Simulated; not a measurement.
Random displacements in GaP

Theory: DFT PBE, scalar-relativistic, plane waves, PAW. Cutoff 420 eV, Γ-centred 12×12×4 k-points, Gaussian smearing of 0.05 eV. No spin polarisation. Energies are free energies at this smearing, counted from the undisturbed cell; pressure is positive in compression.

The undisturbed cell (relaxed at this level; this wurtzite form isn't the usual structure):

```xyz
4
Lattice="3.8811 0.0000 0.0000 -1.9405 3.3611 0.0000 0.0000 0.0000 6.3938" Properties=species:S:1:pos:R:3 pbc="T T T"
Ga    1.9405    1.1204    3.1966
Ga    0.0000    2.2408    6.3935
P     1.9405    1.1204    5.5885
P     0.0000    2.2408    2.3916
```

The atoms are displaced (Å, in the unstrained cell):

```tsv
atom	ux	uy	uz
Ga1	-0.072	0.061	0.094
Ga2	0.050	-0.067	0.042
P3	-0.038	-0.005	-0.143
P4	0.060	0.012	0.008
```

Strain (Voigt, engineering shear): (-0.0004, -0.0102, -0.0015, -0.0024, 0.0121, 0.0252).

Problem. What are the energy change, the stress and the forces?

Solution. ΔE = 122.6 meV/atom; stress (xx, yy, zz, yz, xz, xy; compression positive) (0.74, -0.34, 8.20, -0.22, 0.14, -3.85) GPa; gap on the mesh 0.85 eV.
```
atom Fx (eV/Å) Fy Fz
 Ga1       1.11  -0.42  -2.46
 Ga2      -0.73   0.46  -0.68
  P3       0.86  -0.47   3.20
  P4      -1.24   0.43  -0.06
```

Cost: 1 run of about 2 core-minutes, on Intel Xeon Processor @ 2.50GHz (Skylake/Cascade Lake) (shared hosts).